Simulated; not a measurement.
# SrB6 (Pm-3m): further runs

One crystal, SrB6, is run at these levels: PBEsol, LDA; tasks: band structure.

All numbers are computed with an electronic-structure code; they aren't measurements. Logs are shortened: lines on timing, memory, paths and dates and some standing lists are left out, and cuts for length are marked.

**The experiment to reproduce.**

“Bulk Band Gaps in Divalent Hexaborides”, 2001, arxiv:cond-mat/0107429 reports, for a bulk crystal of SrB6: band gap 1.15 ± 0.1 eV.

The runs below are set against these values where they give the same quantity.

## (1) The crystal as given

It takes space group Pm-3m (No. 221, cubic). The conventional cell has a = 4.190 Å, b = 4.190 Å, c = 4.190 Å, α = 90.00°, β = 90.00°, γ = 90.00°. Around Sr (site symmetry m-3m) lie 24 B at 3.09 Å. B (site symmetry 4mm) has 5 B at 1.73 to 1.74 Å as nearest neighbours.

## (2) Band structure, PBEsol

input.yaml reads:

```yaml
crystal:
  lattice:
    - [4.19, 0.0, 0.0]
    - [0.0, 4.19, 0.0]
    - [0.0, 0.0, 4.19]
  atoms:
    - { symbol: Sr, position: [0.0, 0.0, 0.0] }
    - { symbol: B, position: [0.5, 0.793, 0.5] }
    - { symbol: B, position: [0.5, 0.207, 0.5] }
    - { symbol: B, position: [0.793, 0.5, 0.5] }
    - { symbol: B, position: [0.207, 0.5, 0.5] }
    - { symbol: B, position: [0.5, 0.5, 0.793] }
    - { symbol: B, position: [0.5, 0.5, 0.207] }
kpoints:
  mp_grid: { grid: [6, 6, 6] }
  band_path:
    path:
      - [0.0, 0.0, 0.0]
      - [0.0, 0.5, 0.0]
      - [0.5, 0.5, 0.0]
      - [0.0, 0.0, 0.0]
      - [0.5, 0.5, 0.5]
      - [0.0, 0.5, 0.0]
    npoints: 6
scf:
  occupations: { method: fermi_dirac, width: 0.05 }
hamiltonian:
  xc: pbesol
  pseudopotentials: { kind: all_electron, lapw: { basis_error: 0.002 } }
output:
  forces: true
  stress: true
  eigenvalues: true
```

Potentials or basis: all-electron LAPW, scalar-relativistic.

Started as:

```bash
$ dft run input.yaml --threads 4 --pin off --max-ram 12288MiB --backend cpu --events-out ev --progress --plain --runs-dir out
```

The program printed:

```text
Warning: RAYON_NUM_THREADS=4 ignored (pool sized by the plan → 4); use --threads N
LAPW: plane waves up to 8.564 Å⁻¹, error target 2.0e-3 eV per atom; small_component_spin mean_spin; B in spheres of 0.867 Å, 5 of its electrons in bands, Dirac shells []; Sr in spheres of 1.149 Å, 28 of its electrons in bands, Dirac shells [] (how accurate: hamiltonian.pseudopotentials.lapw.basis_error, Limitations)
Engine: dft, aarch64-unknown-linux-gnu
Pseudopotentials: kind: all_electron
Pseudopotential: Sr, LAPW, valence charge 28, lapw/all_electron/scalar/gaussian/Sr, Koelling and Harmon's equation, gaussian nucleus
Pseudopotential: B, LAPW, valence charge 5, lapw/all_electron/scalar/gaussian/B, Koelling and Harmon's equation, gaussian nucleus
Functional definition: PBEsol
  exchange = pbesol_x
  correlation = pbesol_c
Crystal: 7 atoms, lattice volume = 73.560 Å³
Basis set: ecut = 279.43375122434395 eV, 751 PW (Γ), exchange–correlation at level 2
Bands: 36, of which v1, the nominal top of the filled ones, is band 29 counted from 1 (28 counted from 0)
Symmetry: 48 space group operations
Space group: Pm-3m (ITA 221), of the structure as read, at distance tolerance 4.2e-5 Å
k-points: 20 of 216
Non-local potential: Sr, projectors of the file, none
Non-local potential: B, projectors of the file, none
Initial density: superposition of atomic densities (chi_scale 0.1, normalization cell, long waves kept (reshape's long-wave potential 0.00 eV rms))
Initial wavefunctions: plane waves of lowest kinetic energy (no species holds an atomic orbital)
Functional: x = pbesol(κ = 0.804, μ = 0.12345679012345678), c = pbesol(β = 0.046)
iter 1 solved again at ethr=2.15e-2 eV; its pass at ethr=1.00e-1 eV (dr2=1.25e1 eV) is discarded
SCF iter   1: F=—  HF=-90512.831044 eV  |F-HF|=—  |Δ(HF+E_count)|=         —  Δρ=8.37e-2  dr2=1.25e1  ethr=2.15e-2  ⟨swp⟩=2.1  Hψ=5211  notcnv=0
preconditioner: auto → Resta (q_TF=auto, 2.622 Å⁻¹)  ε∞=3.6  [insulator: Δε(μ)=2.130 eV  Ē_g=13.732 eV  σ=0.050 eV  W_gap=1.00  n_scr=26 (ndim 8)  ℏωp=22.1 eV  f_vac=0.000  D(μ)=0.00/eV (n_scr^D=0)  ε∞_Penn≈3.6]
SCF iter   2: F=—  HF=-90509.007723 eV  |F-HF|=—  |Δ(HF+E_count)|=    3.82e0  Δρ=4.04e-2  dr2=3.07e0  ethr=2.15e-2  ⟨swp⟩=3.1  Hψ=2016  notcnv=0
iter 3 solved again at ethr=7.54e-5 eV; its pass at ethr=5.29e-3 eV (dr2=4.37e-2 eV) is discarded
SCF iter   3: F=—  HF=-90507.893253 eV  |F-HF|=—  |Δ(HF+E_count)|=    1.11e0  Δρ=6.45e-3  dr2=4.38e-2  ethr=7.54e-5  ⟨swp⟩=2.2  Hψ=3843  notcnv=0  defer=1
SCF iter   4: F=—  HF=-90507.889863 eV  |F-HF|=—  |Δ(HF+E_count)|=         —  Δρ=1.72e-3  dr2=5.45e-3  ethr=7.54e-5  ⟨swp⟩=3.0  Hψ=2054  notcnv=0
the basis was enlarged: its passes take 70.1 KiB over the memory plan, 4 of 4 planned eigensolver slots
SCF iter   5: F=—  HF=-90507.887274 eV  |F-HF|=—  |Δ(HF+E_count)|=   2.59e-3  Δρ=7.12e-4  dr2=7.73e-4  ethr=9.40e-6  ⟨swp⟩=3.0  Hψ=1947  notcnv=0
SCF iter   6: F=—  HF=-90507.887316 eV  |F-HF|=—  |Δ(HF+E_count)|=   4.14e-5  Δρ=3.01e-4  dr2=1.18e-4  ethr=1.33e-6  ⟨swp⟩=3.0  Hψ=2047  notcnv=0
SCF iter   7: F=—  HF=-90507.887289 eV  |F-HF|=—  |Δ(HF+E_count)|=   2.66e-5  Δρ=5.50e-5  dr2=2.55e-6  ethr=2.04e-7  ⟨swp⟩=3.0  Hψ=2009  notcnv=0
SCF iter   8: F=-90507.887290 eV  HF=-90507.887290 eV  |F-HF|=4.53e-8  |Δ(HF+E_count)|=   7.38e-7  Δρ=7.25e-6  dr2=3.64e-8  ethr=4.40e-9  ⟨swp⟩=3.0  Hψ=2038  notcnv=0
SCF 1 converged in 8 iterations: F = -90507.887290 eV  dr2 = 3.64e-8
NSCF: frozen V_eff on 31 k-points
SCF converged after 8 iterations
Free energy (F): -90507.887290 eV
Harris-Foulkes:  -90507.887290 eV  (|F-HF|=4.53e-8)
Internal energy: -90507.885009 eV  (E = F + TS)
E sigma→0 (E₀):  -90507.886150 eV
Entropy (-TS):   -0.002280 eV (-0.326 meV/atom)
Fermi energy:    9.565840 eV
--- Per-component energies (eV) ---
  E_band       = -5131.195383
  E_kinetic    = 93042.975160
  E_xc         = -3458.665635
  E_electrostatic = -180092.194535  (all electrons and nuclei)
  E_smearing   = -0.002280  (= −TS)
  E_closure    = 0.000000  (closes the sum)
  E_atoms      = -90460.431875  (free atoms, spherical and without spin; not in F)
  Σ components = -90507.887290   (vs F -90507.887290, Δ=0.00e0)
  Basis errors (estimates in eV, not in F): energy 1.4e-3 per atom: plane waves 1.3e-3 (7.6e-4 summed), levels above the bands 7.4e-55, relativity 3.1e-8, radial functions 9.4e-5, core shells 1.8e-14; eigenvalues (radial functions only) 5.8e-6; not estimated: angular momenta, meshes, grids; target (lapw.basis_error) 2.0e-3; muffin-tin radii B 0.867 Å, Sr 1.149 Å
--- Forces (eV/Å), atoms counted from 1 ---
  atom   1  Sr     0.00000000     0.00000000     0.00000000
  atom   2  B      0.00000000     0.95186433     0.00000000
  atom   3  B     -0.00000000    -0.95186433     0.00000000
  atom   4  B      0.95186433    -0.00000000     0.00000000
  atom   5  B     -0.95186433     0.00000000     0.00000000
  atom   6  B      0.00000000     0.00000000     0.95186433
  atom   7  B     -0.00000000     0.00000000    -0.95186433
  max |Σ_I F_I| component: 3.33e-16 eV/Å
--- Stress (GPa, compression-positive) ---
       -0.573567       0.000000      -0.000000
        0.000000      -0.573567       0.000000
       -0.000000       0.000000      -0.573567
  P = ⅓ Tr σ = -0.5736 GPa (-5.736 kbar)
--- Band table (eV; the first three rows and the last of 20) ---
  k-point 0: bands = ["-317.1215", "-239.7221", "-239.7221", "-239.7221", "-161.1167", "-161.0973", "-161.0973", "-161.0973", "-161.0972", "-161.0972", "-111.9216", "-111.9216", "-111.9197", "-111.9197", "-111.9197", "-24.9209", "-6.9825", "-6.9825", "-6.9825", "-4.7372", "3.0004", "3.2299", "3.2299", "3.2299", "4.6206", "4.6206", "9.1678", "9.1678", "9.1678", "12.5690", "12.5690", "12.5690", "13.7150", "13.7150", "16.1223", "16.1223"]
  k-point 1: bands = ["-317.1215", "-239.7221", "-239.7221", "-239.7221", "-161.1164", "-161.1001", "-161.0974", "-161.0974", "-161.0972", "-161.0948", "-111.9216", "-111.9216", "-111.9197", "-111.9197", "-111.9197", "-24.9189", "-7.0697", "-6.9744", "-6.9744", "-4.6071", "1.8988", "3.2739", "3.2739", "3.6384", "4.7165", "5.6734", "8.5961", "8.5961", "9.2461", "11.2958", "13.2007", "13.2007", "13.9856", "15.2380", "15.5193", "15.6717"]
  k-point 2: bands = ["-317.1215", "-239.7221", "-239.7221", "-239.7221", "-161.1156", "-161.1026", "-161.0974", "-161.0974", "-161.0972", "-161.0932", "-111.9216", "-111.9216", "-111.9197", "-111.9197", "-111.9197", "-24.9149", "-7.2269", "-6.9580", "-6.9580", "-4.3443", "0.8781", "3.3697", "3.3697", "3.8951", "4.9347", "7.2757", "7.7987", "7.7987", "9.4176", "10.0695", "13.4034", "13.4034", "14.2128", "15.0346", "15.3099", "16.6136"]
  k-point 19: bands = ["-317.1215", "-239.7221", "-239.7221", "-239.7221", "-161.1104", "-161.1037", "-161.1037", "-161.1037", "-161.0909", "-161.0909", "-111.9216", "-111.9216", "-111.9197", "-111.9197", "-111.9197", "-24.8974", "-7.1119", "-7.1119", "-7.1119", "-3.9926", "1.2885", "1.2885", "1.2885", "5.8836", "5.8836", "5.8836", "8.6635", "8.6635", "8.6635", "14.5794", "15.0328", "16.4085", "16.4085", "16.4085", "16.5274", "16.5274"]
```

It took 5.9 s on 4 threads of Arm Neoverse V1, shared host; peak memory 0.36 GiB.

Results:

```
Free energy             : -90507.8873 eV
Pressure                : -0.6 GPa
Largest force           : 0.952 eV/Å
Band gap on the k mesh  : 0.08 eV, direct
Band gap along the path : 0.08 eV, direct
```

Forces on the atoms (eV/Å):
```
Sr   0.000  0.000  0.000
B    0.000  0.952  0.000
B    0.000 -0.952  0.000
B    0.952  0.000  0.000
B   -0.952  0.000  0.000
B    0.000  0.000  0.952
B    0.000  0.000 -0.952
```

Levels at the corners of the path, in eV from the valence-band top:
| point | band 25 | band 26 | band 27 | band 28 | band 29 | band 30 | band 31 | band 32 | band 33 | band 34 |
| --- | --- | --- | --- | --- | --- | --- | --- | --- | --- | --- |
| Γ | -4.89 | -4.89 | -0.34 | -0.34 | -0.34 | 3.06 | 3.06 | 3.06 | 4.20 | 4.20 |
| X | -4.45 | -2.03 | -2.03 | -1.44 | 0.00 | 0.08 | 3.74 | 3.74 | 4.55 | 5.20 |
| M | -4.54 | -2.58 | -2.58 | -1.17 | -1.17 | 3.53 | 3.53 | 5.33 | 5.36 | 5.97 |
| Γ | -4.89 | -4.89 | -0.34 | -0.34 | -0.34 | 3.06 | 3.06 | 3.06 | 4.20 | 4.20 |
| R | -3.63 | -3.63 | -0.85 | -0.85 | -0.85 | 5.07 | 5.52 | 6.90 | 6.90 | 6.90 |
| X | -4.45 | -2.03 | -2.03 | -1.44 | 0.00 | 0.08 | 3.74 | 3.74 | 4.55 | 5.20 |

## (3) Band structure, LDA

Edit input.yaml of step 2 so:

```diff
@@ -27,3 +27,3 @@
 hamiltonian:
-  xc: pbesol
+  xc: lda
   pseudopotentials: { kind: all_electron, lapw: { basis_error: 0.002 } }
```

Potentials or basis: all-electron LAPW, scalar-relativistic.

Started as:

```bash
$ dft run input.yaml --threads 4 --pin off --max-ram 12288MiB --backend cpu --events-out ev --progress --plain --runs-dir out
```

The program printed:

```text
Warning: RAYON_NUM_THREADS=4 ignored (pool sized by the plan → 4); use --threads N
LAPW: plane waves up to 8.611 Å⁻¹, error target 2.0e-3 eV per atom; small_component_spin mean_spin; B in spheres of 0.867 Å, 5 of its electrons in bands, Dirac shells []; Sr in spheres of 1.145 Å, 28 of its electrons in bands, Dirac shells [] (how accurate: hamiltonian.pseudopotentials.lapw.basis_error, Limitations)
Engine: dft, aarch64-unknown-linux-gnu
[... 62 lines left out ...]
  k-point 0: bands = ["-316.6615", "-239.6975", "-239.6975", "-239.6975", "-160.1893", "-160.1691", "-160.1691", "-160.1691", "-160.1689", "-160.1689", "-112.2647", "-112.2647", "-112.2627", "-112.2627", "-112.2627", "-25.0950", "-7.1628", "-7.1628", "-7.1628", "-4.7604", "2.8622", "3.1352", "3.1352", "3.1352", "4.5359", "4.5359", "8.9971", "8.9971", "8.9971", "12.4072", "12.4072", "12.4072", "13.4908", "13.4908", "15.8849", "15.8849"]
  k-point 1: bands = ["-316.6615", "-239.6975", "-239.6975", "-239.6975", "-160.1890", "-160.1720", "-160.1691", "-160.1691", "-160.1689", "-160.1664", "-112.2647", "-112.2647", "-112.2627", "-112.2627", "-112.2627", "-25.0930", "-7.2469", "-7.1547", "-7.1547", "-4.6341", "1.8063", "3.1788", "3.1788", "3.5213", "4.6333", "5.5586", "8.4328", "8.4328", "9.0751", "11.1206", "13.0316", "13.0316", "13.7637", "15.0194", "15.3159", "15.4648"]
  k-point 2: bands = ["-316.6615", "-239.6975", "-239.6975", "-239.6975", "-160.1881", "-160.1746", "-160.1691", "-160.1691", "-160.1689", "-160.1647", "-112.2647", "-112.2647", "-112.2627", "-112.2627", "-112.2627", "-25.0890", "-7.4001", "-7.1384", "-7.1384", "-4.3772", "0.8033", "3.2736", "3.2736", "3.7797", "4.8556", "7.1216", "7.6435", "7.6435", "9.2464", "9.8932", "13.2303", "13.2303", "14.0279", "14.8178", "15.0839", "16.4005"]
  k-point 19: bands = ["-316.6615", "-239.6975", "-239.6975", "-239.6975", "-160.1827", "-160.1757", "-160.1757", "-160.1757", "-160.1623", "-160.1623", "-112.2647", "-112.2647", "-112.2627", "-112.2627", "-112.2627", "-25.0715", "-7.2933", "-7.2933", "-7.2933", "-4.0291", "1.2322", "1.2322", "1.2322", "5.7425", "5.7425", "5.7425", "8.4764", "8.4764", "8.4764", "14.4708", "14.7988", "16.1931", "16.1931", "16.1931", "16.2716", "16.2716"]
```

It took 5.6 s on 4 threads of Arm Neoverse V1, shared host; peak memory 0.36 GiB.

What came out:

```
Free energy             : -90442.9959 eV
Pressure                : -4.8 GPa
Largest force           : 0.750 eV/Å
Band gap on the k mesh  : 0.08 eV, direct
Band gap along the path : 0.08 eV, direct
```

Forces on the atoms (eV/Å):
```
Sr   0.000  0.000  0.000
B    0.000  0.750  0.000
B    0.000 -0.750  0.000
B    0.750  0.000  0.000
B   -0.750  0.000  0.000
B    0.000  0.000  0.750
B    0.000  0.000 -0.750
```

Levels at the corners of the path, in eV from the valence-band top:
```csv
point,band 26,band 27,band 28,band 29,band 30,band 31,band 32,band 33
Γ,-4.81,-0.34,-0.34,-0.34,3.07,3.07,3.07,4.15
X,-2.02,-2.02,-1.45,0.00,0.08,3.74,3.74,4.54
M,-2.56,-2.56,-1.17,-1.17,3.55,3.55,5.28,5.36
Γ,-4.81,-0.34,-0.34,-0.34,3.07,3.07,3.07,4.15
R,-3.60,-0.86,-0.86,-0.86,5.13,5.46,6.85,6.85
X,-2.02,-2.02,-1.45,0.00,0.08,3.74,3.74,4.54
```

## (4) Comparison with measurements

Step 2. A measured gap of SrB6 is 1.15 eV (“Bulk Band Gaps in Divalent Hexaborides”, 2001, arxiv:cond-mat/0107429); the calculated 0.08 eV misses it by -1.07 eV. So large a miss can be the level of theory's own, or it may mean another phase, state or a wrong row. Spin-orbit coupling on Sr is left out. The value is that of PBEsol, without temperature or zero-point motion. Semilocal functionals fall short of measured gaps as a rule.

Step 3. Measured gap of SrB6: 1.15 eV (“Bulk Band Gaps in Divalent Hexaborides”, 2001, arxiv:cond-mat/0107429). This calculation gives 0.08 eV (-1.07 eV). So large a miss can be the level of theory's own, or it may mean another phase, state or a wrong row. Spin-orbit coupling on Sr is left out. The value is that of LDA, without temperature or zero-point motion. Semilocal functionals fall short of measured gaps as a rule.
